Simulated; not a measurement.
## WN$_{2}$: one atom moved along a line

Computed with DFT PBEsol, scalar-relativistic, plane waves, PAW. Cutoff 420 eV, Γ-centred 6×6×8 k-points, Gaussian smearing of 0.03 eV. Spin–orbit coupling is left out, which matters for the heavy elements here. No spin polarisation. Energies are free energies at this smearing, counted from the undisturbed cell; pressure is positive in compression.

Reference structure (relaxed at this level; it needn't be the usual structure):

```
W N
1.0
     2.99153    5.18149    0.00000
     5.98306    0.00000    0.00000
     2.99153    1.72716   -5.18221
W N
4 8
Cartesian
  0.0000 0.0000 0.0000
  2.9915 0.0000 0.0000
  1.4958 2.5907 0.0000
  4.4873 2.5907 0.0000
  2.9915 1.7272 -1.0374
  5.9831 1.7272 -1.0374
  4.4873 4.3179 -1.0374
  7.4788 4.3179 -1.0374
  8.9746 5.1815 -4.1448
  5.9831 5.1815 -4.1448
  7.4788 2.5907 -4.1448
  4.4873 2.5907 -4.1448
```

The cell holds layers and no dispersion correction was added, so their binding is poorly described.

Atom 1 (W) is moved by x along the Cartesian unit vector (-1.000, 0.000, 0.000); the cell and all other atoms stay fixed.

```
  x (Å)  ΔE (meV/cell) force along x on the moved atoms (eV/Å) pressure (GPa) gap on the mesh (eV)
-0.4500         2803.3                                    16.45            11.4                  0.22
-0.2250          500.7                                     5.19             2.8                  0.40
 0.0000            0.0                                     0.00             0.0                  0.23
 0.3375         1335.5                                    -9.94             6.3                  0.27
```

Cost: 4 runs of about 9.4 core-minutes in all, on Arm Neoverse V1 (shared hosts).